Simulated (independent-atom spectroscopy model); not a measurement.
Simulated microprobe data: single-scattering Monte Carlo (8000 tracks, Dirac elastic cross sections, Joy-Luo stopping), k-ratios against notional pure-element standards, absorption on the way out, no fluorescence or Coster-Kronig feeding. H to Be give no line.

Q: At 20 keV and take-off angle 40° a compound of density 9.555 g/cm³ gives the k-ratios La Lα 0.265, Sn Lα 0.216, Au Mα 0.352. It holds only these elements. What is its simplest formula?

A: The composition follows by iterating the matrix correction: LaSnAu, with mass fractions La 30.5 %, Sn 26.1 %, Au 43.4 %. The matrix corrections, mass fraction over k-ratio, are La 1.15, Sn 1.21, Au 1.23; the escaping fractions of the generated X-rays are La 0.77, Sn 0.68, Au 0.57.

Run: 0.98 s of CPU time on 1 thread of Intel(R) Xeon(R) Processor @ 2.60GHz (shared host), peak memory 0.87 GiB. The time includes the standards where they had not yet been cached.
